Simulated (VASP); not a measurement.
Write the native input for VASP 6.6.1 that does the following.

```
Task                   : single point
Functional             : PBE
Potentials or basis    : VASP PAW PBE potentials, release 64 (P, W_sv)
Cutoff                 : 520 eV
k mesh                 : 6 × 6 × 4
Occupations            : gaussian, width 0.15 eV
Spin                   : no spin polarisation
Dipole correction      : no
Further INCAR settings : ALGO = Fast; EDIFF = 1e-06; NBANDS = 33
```

The structure of P2W lies in POSCAR:

```
P2W
1.0
    1.6367835455     -5.7593178526      0.0000000000
    1.6367835455      5.7593178526      0.0000000000
    0.0000000000      0.0000000000      5.1415350552
P W
4 2
Direct
    0.5696145756      0.4303854244      0.3828106233
    0.4303854244      0.5696145756      0.8828106233
    0.7017865952      0.2982134048      0.7000215162
    0.2982134048      0.7017865952      0.2000215162
    0.9067326770      0.0932673230      0.4584508548
    0.0932673230      0.9067326770     -0.0415491452
```

The cell isn't the ideal one: shift of W5 along [0 0 1], its symmetry partners moved alike: -0.209 Å in the relaxed cell; volume per atom at fixed shape 16.1560.

One way to write it, as run:

INCAR

```
  PREC = Accurate
  ENCUT = 520
  EDIFF = 1E-6
  ISMEAR = 0
  SIGMA = 0.15
  LREAL = False
  LASPH = True
  NELM = 60
  ALGO = Fast
  ISIF = 2
  LWAVE = False
  LCHARG = False
  GGA = PE
  NBANDS = 33
```

KPOINTS

```
Automatic mesh
0
Gamma
  6 6 4
```

Potentials or basis: VASP PAW PBE potentials, release 64 (P, W_sv).

Run with:

```bash
$ cat potpaw_PBE.64/P/POTCAR potpaw_PBE.64/W_sv/POTCAR > POTCAR
$ mpirun -np 1 vasp_std > vasp.out
```

It gave:

```json
{
  "Pressure": "-11.1 GPa",
  "Largest force": "2.386 eV/Å",
  "Band gap on the k mesh": "none (metal or under the smearing width)"
}
```

Caveat: forces of over 1 eV/Å show positions far from the minimum, so gaps and moduli don't describe the material at rest.

Wall time 3.8 min on 1 thread of AMD EPYC 7R43 64-Core Processor (Zen 3) (shared host), peak memory 0.3 GiB.
